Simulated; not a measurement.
Input and command of a calculation (plane waves; scalar-relativistic PAW potentials unless the input names others):

```yaml
crystal:
  lattice:
    - [-2.5133692696, 2.5133692696, 3.6893906705]
    - [2.5133692696, -2.5133692696, 3.6893906705]
    - [2.5133692696, 2.5133692696, -3.6893906705]
  atoms:
    - { symbol: Xx, position: [0.0, 0.0, 0.0] }
    - { symbol: Si, position: [0.75, 0.25, 0.5] }
    - { symbol: O, position: [0.922250627, 0.625, 0.797250627] }
    - { symbol: O, position: [0.375, 0.172250627, 0.297250627] }
    - { symbol: O, position: [0.827749373, 0.125, 0.202749373] }
    - { symbol: O, position: [0.875, 0.077749373, 0.702749373] }
basis:
  ecutwfc: 420
kpoints:
  mp_grid: { grid: [6, 6, 6] }
hamiltonian:
  xc: pbe
scf:
  occupations: { method: gaussian, width: 0.05 }
  max_iter: 50
output:
  forces: true
  eigenvalues: true
  stress: true
```

```bash
dft run input.yaml --threads 2 --pin off --max-ram 5120MiB --backend cpu --events-out ev --progress --plain --runs-dir out
```

Problem. What will the program do with this input?

Solution. The program refuses it, because of an unknown element (crystal.atoms[0].symbol: "Si" → "Xx"). With the sound run's settings it is accepted.

Abridged log:
```
Error: YAML parse error: error: line 7 column 17: `Xx` is not an element symbol (H … Og, case-exact)
 --> <input>:7:17
  |
5 |     - [2.5133692696, 2.5133692696, -3.6893906705]
6 |   atoms:
7 |     - { symbol: Xx, position: [0.0, 0.0, 0.0] }
  |                 ^ `Xx` is not an element symbol (H … Og, case-exact)
8 |     - { symbol: Si, position: [0.75, 0.25, 0.5] }
9 |     - { symbol: O, position: [0.922250627, 0.625, 0.797250627] }
  |
```